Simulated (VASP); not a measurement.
# TaN (P6_3mc) in VASP: electric field gradients with PBE

Aim: the electric field gradients of TaN with PBE.

Everything below comes from runs of VASP 6.6.1. Logs are shortened: lines on timing, memory, paths and dates and some standing lists are left out, and cuts for length are marked.

## Step 1: Starting point

It takes space group P6_3mc (No. 186, hexagonal). Conventional cell: a = 3.050 Å, b = 3.050 Å, c = 4.940 Å, α = 90.00°, β = 90.00°, γ = 120.00°. Ta (site symmetry 3m) has 4 N at 1.85 to 1.90 Å as nearest neighbours. N (site symmetry 3m) is surrounded by 4 Ta at 1.85 to 1.90 Å.

## Step 2: Electric field gradients, PBE

INCAR reads:

```
SYSTEM = TaN
  PREC = Accurate
  ENCUT = 520
  EDIFF = 1E-8
  ISMEAR = -1
  SIGMA = 0.03
  LREAL = .False.
  LASPH = .True.
  NELM = 100
  ALGO = Fast
  ISIF = 2
  LWAVE = .False.
  LCHARG = .False.
  GGA = PE
  LEFG = .True.
  NBANDS = 24
```

KPOINTS reads:

```
regular mesh
0
Gamma
  9 9 5
  0 0 0
```

POSCAR reads:

```
TaN
1.0
    3.0500010905      0.0000000000      0.0000000000
   -1.5250005453      2.6413784260      0.0000000000
    0.0000000000      0.0000000000      4.9400000000
Ta N
2 2
Direct
    0.3333333333      0.6666666667      0.0000000000
    0.6666666667      0.3333333333      0.5000000000
    0.3333333333      0.6666666667      0.3850000000
    0.6666666667      0.3333333333      0.8850000000
```

Potentials or basis: VASP PAW PBE potentials, release 64 (Ta_pv, N).

Started as:

```
> cat potpaw_PBE.64/Ta_pv/POTCAR potpaw_PBE.64/N/POTCAR > POTCAR
> mpirun -np 1 vasp_std > vasp.out
```

OUTCAR:

```text
SYSTEM = TaN
   PREC = Accurate
   ENCUT = 520
   EDIFF = 1E-8
   ISMEAR = -1
   LREAL = .False.
   LASPH = .True.
   NELM = 100
   ISIF = 2
   GGA = PE

 ion  position               nearest neighbor table
   1  0.333  0.667  0.000-   4 1.85   4 1.85   4 1.85   3 1.90   2 3.03   2 3.03   2 3.03   2 3.03
                             2 3.03   2 3.03
   2  0.667  0.333  0.500-   3 1.85   3 1.85   3 1.85   4 1.90   1 3.03   1 3.03   1 3.03   1 3.03
                             1 3.03   1 3.03
   3  0.333  0.667  0.385-   2 1.85   2 1.85   2 1.85   1 1.90
   4  0.667  0.333  0.885-   1 1.85   1 1.85   1 1.85   2 1.90

  LATTYP: Found a hexagonal cell.
 ALAT       =     3.0500010905
 C/A-ratio  =     1.6196715520

  Lattice vectors:

 A1 = (   3.0500010905,   0.0000000000,   0.0000000000)
 A2 = (  -1.5250005453,   2.6413784260,   0.0000000000)
 A3 = (   0.0000000000,   0.0000000000,   4.9400000000)

Analysis of symmetry for initial positions (statically):
=====================================================================
 Subroutine PRICEL returns:
 Original cell was already a primitive cell.

 Routine SETGRP: Setting up the symmetry group for a
 hexagonal supercell.

 Subroutine GETGRP returns: Found 12 space group operations
 (whereof  6 operations were pure point group operations)
 out of a pool of 24 trial point group operations.

The static configuration has the point symmetry C_3v.
 The point group associated with its full space group is C_6v.

Analysis of symmetry for dynamics (positions and initial velocities):
=====================================================================
 Subroutine PRICEL returns:
 Original cell was already a primitive cell.

 Routine SETGRP: Setting up the symmetry group for a
 hexagonal supercell.

 Subroutine GETGRP returns: Found 12 space group operations
 (whereof  6 operations were pure point group operations)
 out of a pool of 24 trial point group operations.

The dynamic configuration has the point symmetry C_3v.
 The point group associated with its full space group is C_6v.

 Subroutine INISYM returns: Found 12 space group operations
 (whereof  6 operations are pure point group operations),
 and found     1 'primitive' translations
[... 144 lines left out ...]
  ---------------------------------------------------
  free energy    TOTEN  =       -37.66180933 eV

  energy without entropy =      -37.65561403  energy(sigma->0) =      -37.65871168

 E-fermi :   9.8123     XC(G=0): -13.5439

 val. band max:        9.7815525150   @ k =   0.2222   0.0000   0.0000
 cond. band min:       9.8243945623   @ k =   0.1111   0.1111   0.4000
 fundamental gap:      0.0428420473
 Fermi energy:         9.8123329376

 k-point     1 :       0.0000    0.0000    0.0000
  band No.  band energies     occupation
      1     -26.3283      2.00000
      2     -25.2260      2.00000
      3     -25.2260      2.00000
      4     -25.0350      2.00000
      5     -25.0350      2.00000
      6     -24.9732      2.00000
[... 637 lines left out ...]
     23      17.4099      0.00000
     24      17.4099      0.00000

 [... further k-points ...]

------------------------ aborting loop because EDIFF is reached ----------------------------------------

  FORCE on cell =-STRESS in cart. coord.  units (eV):
  Direction    XX          YY          ZZ          XY          YZ          ZX
  --------------------------------------------------------------------------------------
  -------------------------------------------------------------------------------------
  Total       36.9859988     36.9859988     30.6225108     -0.0000000      0.0000000      0.0000000
  in kB     1488.9851425   1488.9851425   1232.8033608     -0.0000000      0.0000000      0.0000000
  external PRESSURE =    1403.5912153 kB  Pullay stress =       0.0000000 kB

 VOLUME and BASIS-vectors are now :
 -----------------------------------------------------------------------------
  energy-cutoff  :      520.00
  volume of cell :       39.80
      direct lattice vectors                 reciprocal lattice vectors
     3.050001090  0.000000000  0.000000000     0.327868735  0.189295103  0.000000000
    -1.525000545  2.641378426  0.000000000     0.000000000  0.378590205  0.000000000
     0.000000000  0.000000000  4.940000000     0.000000000  0.000000000  0.202429150

 POSITION                                       TOTAL-FORCE (eV/Angst)
 -----------------------------------------------------------------------------------
     -0.00000      1.76092      0.00000         0.000000     -0.000000      2.334471
      1.52500      0.88046      2.47000        -0.000000      0.000000      2.334471
     -0.00000      1.76092      1.90190         0.000000      0.000000     -2.334471
      1.52500      0.88046      4.37190        -0.000000     -0.000000     -2.334471
 -----------------------------------------------------------------------------------
    total drift:                               -0.000000      0.000000      0.000575

  FREE ENERGIE OF THE ION-ELECTRON SYSTEM (eV)
  ---------------------------------------------------
  free  energy   TOTEN  =       -37.6618093256 eV

  energy  without entropy=      -37.6556140271  energy(sigma->0) =      -37.65871168

 Electric field gradients (V/A^2)
---------------------------------------------------------------------
 ion       V_xx      V_yy      V_zz      V_xy      V_xz      V_yz
---------------------------------------------------------------------
   1     -61.916   -61.917   123.833    -0.000    -0.000     0.000
   2     -61.916   -61.917   123.833    -0.000     0.000    -0.000
   3      -5.471    -5.470    10.941     0.001     0.000    -0.000
   4      -5.471    -5.470    10.941     0.001    -0.000     0.000
---------------------------------------------------------------------

 Electric field gradients after diagonalization (V/A^2)
 (convention: |V_zz| > |V_xx| > |V_yy|)
----------------------------------------------------------------------
 ion       V_xx      V_yy      V_zz     asymmetry (V_yy - V_xx)/ V_zz
----------------------------------------------------------------------
   1     -61.917   -61.916   123.833       0.000
   2     -61.917   -61.916   123.833       0.000
   3      -5.471    -5.470    10.941       0.000
   4      -5.471    -5.470    10.941       0.000
----------------------------------------------------------------------

           NMR quadrupolar parameters

 Cq : quadrupolar parameter    Cq=e*Q*V_zz/h
 eta: asymmetry parameters     (V_yy - V_xx)/ V_zz
 Q  : nuclear electric quadrupole moment in mb (millibarn)
----------------------------------------------------------------------
 ion       Cq(MHz)       eta       Q (mb)
----------------------------------------------------------------------
   1       0.299       0.000       1.000
   2       0.299       0.000       1.000
   3       0.026       0.000       1.000
   4       0.026       0.000       1.000
----------------------------------------------------------------------
```

OSZICAR:

```text
N       E                     dE             d eps       ncg     rms          rms(c)
DAV:   1     0.290383665960E+03    0.29038E+03   -0.17770E+04  1728   0.144E+03
[... 11 lines left out ...]
RMM:  13    -0.376618100706E+02    0.38721E-05   -0.51098E-05  2130   0.403E-02    0.139E-02
RMM:  14    -0.376618093362E+02    0.73438E-06   -0.75462E-06  2241   0.173E-02    0.306E-03
RMM:  15    -0.376618092739E+02    0.62235E-07   -0.14111E-06  2303   0.606E-03    0.942E-04
RMM:  16    -0.376618092973E+02   -0.23332E-07   -0.17022E-07  1993   0.187E-03    0.732E-04
RMM:  17    -0.376618093360E+02   -0.38763E-07   -0.32982E-08  1560   0.770E-04    0.627E-04
RMM:  18    -0.376618093221E+02    0.13924E-07   -0.25947E-08  1581   0.822E-04    0.670E-05
RMM:  19    -0.376618093256E+02   -0.34706E-08   -0.37545E-09  1158   0.359E-04
   1 F= -.37661809E+02 E0= -.37658712E+02  d E =-.619530E-02
```

stdout:

```text
POSCAR found type information on POSCAR TaN
 POSCAR found :  2 types and       4 ions
 scaLAPACK will be used
 LDA part: xc-table for (Slater+PW92), standard interpolation
 POSCAR, INCAR and KPOINTS ok, starting setup
 FFT: planning ... GRIDC
 FFT: planning ... GRID_SOFT
 FFT: planning ... GRID
 WAVECAR not read
 entering main loop
ion   1

ion   2

ion   3

ion   4
```

It took 32 s on 1 thread of Intel Xeon Platinum 8488C (Sapphire Rapids), shared host; peak memory 0.17 GiB.

Results:

| Property | Result |
| --- | --- |
| Free energy | -37.6618 eV |
| Pressure | 140.4 GPa |
| Largest force | 2.334 eV/Å |
| Band gap on the k mesh | none (metal or under the smearing width) |

Forces in eV/Å, atoms in the order of the input:
```
Ta   0.000  0.000  2.334
Ta   0.000  0.000  2.334
N    0.000  0.000 -2.334
N    0.000  0.000 -2.334
```

Stress tensor (GPa, compression positive):
```
148.90   0.00   0.00
  0.00 148.90   0.00
  0.00   0.00 123.28
```

Levels at points of the mesh, in eV from the Fermi level:
```
           k point  band 13  band 14  band 15  band 16  band 17  band 18  band 19  band 20
(0.00, 0.00, 0.00)    -7.91    -7.58    -0.85    -0.85    -0.37     2.13     2.65     2.65
```

Electric field gradients, principal values (V/Å²):
| atom | Vxx | Vyy | Vzz |
| --- | --- | --- | --- |
| 1 Ta | -61.916 | -61.917 | 123.833 |
| 2 Ta | -61.916 | -61.917 | 123.833 |
| 3 N | -5.470 | -5.471 | 10.941 |
| 4 N | -5.470 | -5.471 | 10.941 |

Caveat: the pressure on the cell as given is tens of GPa; forces of over 1 eV/Å show positions far from the minimum, so gaps and moduli don't describe the material at rest.
